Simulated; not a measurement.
A 6-atom cell of HfNBr started from a crystallographic database was relaxed with 3 functionals, cell and atoms free, the symmetry of the start kept (meshes: PBE-D3(BJ) 6×6×4, r2SCAN+rVV10 6×6×4, PBE-D4 6×6×4). Spin-unpolarised throughout; all numbers are computed.

The r2SCAN+rVV10 result:
```
Hf Br N
1.0
     3.55866    0.00000    0.00000
     0.00000    4.09875    0.00000
     0.00000    0.00000    8.63782
Hf Br N
2 2 2
Direct
  0.00000 0.50000 0.09986
  0.50000 0.00000 0.90014
  0.50000 0.50000 0.33953
  0.00000 0.00000 0.66047
  0.50000 0.50000 0.96464
  0.00000 0.00000 0.03536
```

It is orthorhombic, Pmmn (No. 59); conventional cell a = 3.559 Å, b = 4.099 Å, c = 8.638 Å, 21.00 Å³ an atom. Hf is surrounded by 4 N at 2.12–2.13 Å and 2 Br at 2.73 Å; Br is surrounded by 2 Hf at 2.73 Å; N is surrounded by 4 Hf at 2.12–2.13 Å.

Problem. Order the functionals by the relaxed volume, smallest first.
A. r2SCAN+rVV10
B. PBE-D4
C. PBE-D3(BJ)

Solution. A (21.00 Å³/atom), C (21.11 Å³/atom), B (21.37 Å³/atom).

Problem. How does the cell change with PBE-D3(BJ)?

Solution. a = 3.561 Å, b = 4.116 Å, c = 8.641 Å; the volume differs by +0.5 % from r2SCAN+rVV10's. Hf is surrounded by 4 N at 2.13 Å and 2 Br at 2.74 Å; Br is surrounded by 2 Hf at 2.74 Å; N is surrounded by 4 Hf at 2.13 Å.

Problem. What lattice does PBE-D4 give?

Solution. a = 3.564 Å, b = 4.116 Å, c = 8.743 Å; the volume differs by +1.8 % from r2SCAN+rVV10's. Hf is surrounded by 4 N at 2.13 Å and 2 Br at 2.74 Å; Br is surrounded by 2 Hf at 2.74 Å; N is surrounded by 4 Hf at 2.13 Å.

Wall times with 6 atoms in the input: PBE band structure, 26 s; PBE-D3(BJ) relaxation, 58 s; PBE-D4 relaxation, 65 s; r2SCAN+rVV10 relaxation, 3.3 min. They ran on one thread of AMD EPYC 7R13 (Zen 3). Launch command: `dft run input.yaml --threads 1 --pin off --max-ram 29491MiB --backend cpu --events-out ev --progress --plain --runs-dir out`. Each time covers all that its run computed. The hosts were shared, so the times are rough. The program was a development build.
